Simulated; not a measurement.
# K2HgO2, a database entry at a rescaled volume

```
K Hg O
1.0
     0.00000    3.90271    0.00000
     3.90271    0.00000    0.00000
     1.95136    1.95136   -6.89532
K Hg O
2 1 2
Direct
  0.33100 0.33100 0.33800
  0.66900 0.66900 0.66200
  0.00000 0.00000 0.00000
  0.14100 0.14100 0.71800
  0.85900 0.85900 0.28200
```

Method: r2SCAN, no spin polarisation; PAW, plane waves to 500 eV, 7×7×7 Γ-centred mesh, fermi-dirac occupations (width 0.0902 eV), atoms fixed.

Task: Where is the largest force?

Result: The largest is on O4 (and as large on other atoms): 0.46 eV/Å, components (0.00, 0.00, 0.46). It makes 180° with the line to a nearest neighbour, Hg3 at 1.94 Å, pointing away from it.

Task: What is the band gap?

Result: The gap is 2.51 eV, indirect (the least direct gap found is 2.78 eV).

Task: Is the cell too large or too small?

Result: The pressure is 1.2 GPa (compression positive), so with the atoms held at these fractions the cell would first expand. The principal stresses 0.1, 0.1, 3.4 GPa differ, so its shape would change too.

Task: How is the charge shared?

Result: Bader charges in e: K +0.83, Hg +0.66, O -1.16. In the mean K gives up most and O takes most.

Task: Describe some of the short contacts.

Result: Hg–O at 1.94 Å: least valence density 1.05 e/Å³ and ELF 0.30 there. K–O at 2.62 Å: least valence density 0.14 e/Å³ and ELF 0.04 there, a closed-shell (ionic or weak) contact. Both are smooth PAW fields, read partly inside the augmentation spheres.

Origin: a database entry at a rescaled volume. Caveats: no spin-orbit coupling, which can shift this gap by tenths of an eV.

Timing: the run behind this (5 atoms in its input) took 60 s on one thread (processor not recorded). The program was a development build.
